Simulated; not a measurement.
**InTe: levels along high-symmetry lines**

```
In Te
1.0
     0.00000    2.88500    2.88500
     2.88500    0.00000    2.88500
     2.88500    2.88500    0.00000
In Te
1 1
Cartesian
  0.0000 0.0000 0.0000
  2.8850 2.8850 2.8850
```

Atoms are numbered in the order listed.

The geometry is COD entry 1537681, unchecked; take it as a test cell.

No spin–orbit coupling, which matters for the heavy atoms here.

The calculation used an electronic-structure code, DFT, PBE, all-electron LAPW, scalar-relativistic.

Sampling and basis: a Γ-centred 10×10×10 k mesh, Fermi–Dirac smearing of 0.03 eV, basis error target 0.5 meV/atom, no spin polarisation.

Points in fractions of the reciprocal vectors of this cell: Γ (0, 0, 0), X (0.5, 0, 0.5), U (0.625, 0.25, 0.625), K (0.375, 0.375, 0.75), L (0.5, 0.5, 0.5), W (0.5, 0.25, 0.75). The path joins them by straight lines in the order Γ–X–U–K–Γ–L–W–X; legs that retrace an earlier one aren't tabulated. Energies are in eV from the Fermi level.

Question: Is there a gap?

Answer: none: with an odd electron count and no spin polarisation the bands can't all be full, a metal in this set-up (spin order or a larger cell could open a gap).

Question: List the levels between -8 and 2.5 eV at the symmetry points.

Answer: 
Γ: -2.27 (×3), -1.40
X: -6.96, -4.45, -4.44 (×2), 1.86
U: -7.04, -6.41, -3.75, -1.85
K: -7.04, -6.41, -3.75, -1.85
L: -1.85 (×2), 0.75, 1.42 (×2)
W: -6.65, -5.93 (×2), 0.50, 2.47

Cost: the run behind this (2 atoms in its input) took 19 s on one thread (processor not recorded). The program was a development build.
